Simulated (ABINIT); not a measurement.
# SiC (Moissanite 3C): single point with LDA

**Experimental background.**

From “Insight into the structural, elastic and electronic properties of a new orthorhombic 6O-SiC polytype”, 2020, pmc:7200658, for a bulk crystal of SiC: band gap 2.4 eV (indirect).

The system is SiC (Moissanite 3C).

```
Si C
1.0
     0.00000    2.17900    2.17900
     2.17900    0.00000    2.17900
     2.17900    2.17900    0.00000
Si C
1 1
Direct
  0.00000 0.00000 0.00000
  0.75000 0.75000 0.75000
```

```
Program             : ABINIT 10.8.3 (patched build)
Task                : single point
Functional          : LDA
Potentials or basis : PseudoDojo NC SR LDA v0.4.1 standard
Cutoff              : 1007 eV
k mesh              : 8 × 8 × 8
Occupations         : fermi-dirac, width 0.05 eV
Spin                : no spin polarisation
```

| Item | Value |
| --- | --- |
| Pressure | -5.2 GPa |
| Band gap on the k mesh | 1.33 eV, indirect (least direct gap 4.53 eV) |
| Valence electrons inside the program's atomic spheres | Si 1.95; C 4.21 |

Levels at points of the mesh, in eV from the valence-band top:
| k point | band 1 | band 2 | band 3 | band 4 | band 5 | band 6 | band 7 | band 8 |
| --- | --- | --- | --- | --- | --- | --- | --- | --- |
| (0.00, 0.00, 0.00) | -15.33 | 0.00 | 0.00 | 0.00 | 6.29 | 7.20 | 7.20 | 7.20 |
| (0.50, 0.00, 0.00) | -11.71 | -8.56 | -1.06 | -1.06 | 5.39 | 7.15 | 7.15 | 9.93 |
| (0.50, 0.50, 0.00) | -10.22 | -7.83 | -3.20 | -3.20 | 1.33 | 4.20 | 13.82 | 13.82 |

Wall time 26 s on 1 thread of Intel(R) Xeon(R) Processor @ 2.50GHz (Skylake/Cascade Lake), on a shared host, peak memory 0.06 GiB.

A measured gap of SiC is 2.4 eV (indirect; quoted in “Insight into the structural, elastic and electronic properties of a new orthorhombic 6O-SiC polytype”, 2020, pmc:7200658); the calculated 1.33 eV misses it by -1.07 eV. The value is that of LDA on a finite k mesh, which can miss the band edges, without temperature or zero-point motion. Semilocal functionals fall short of measured gaps as a rule.
